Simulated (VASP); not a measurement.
Input of a VASP 6.6.1 run:

Contents of INCAR:

```
  ALGO = Normal
  EDIFF = 1E-6
  ENCUT = 520
  GGA = CA
  ISIF = 2
  ISMEAR = 0
  LASPH = True
  LCHARG = False
  LREAL = False
  LWAVE = False
  NBANDS = 11
  NELM = 100
  PREC = Accurate
  SIGMA = 0.05
```

The input KPOINTS:

```
k-points
0
Gamma
  8 8 8
```

The input POSCAR:

```
AlAs
1.0
    0.0000000000      2.8144367102      2.8144367102
    2.8144367102      0.0000000000      2.8144367102
    2.8144367102      2.8144367102      0.0000000000
Al As
1 1
Direct
    0.0049032902     -0.0049032902     -0.0147454018
    0.7482341765      0.7517658235      0.7553102663
```

Potentials or basis: VASP PAW LDA potentials, release 64 (Al, As).

Launch:

```bash
$ cat potpaw_LDA.64/Al/POTCAR potpaw_LDA.64/As/POTCAR > POTCAR
$ mpirun -np 1 vasp_std > vasp.out
```

Task: Predict the largest force.

Result: 0.803 eV/Å.

Task: Estimate the band gap on the k mesh.

Result: 1.06 eV, indirect (least direct gap 1.79 eV).

Forces in eV/Å, atoms in the order of the input:
```
Al   0.713  0.361  0.079
As  -0.713 -0.361 -0.079
```

A k mesh can miss the band edges.

Run time: the LDA single point behind this (2 atoms in its input) took 41 s of wall time on one MPI rank of Intel Xeon 6975P-C (Granite Rapids). The host was shared with other jobs, which can slow a run.
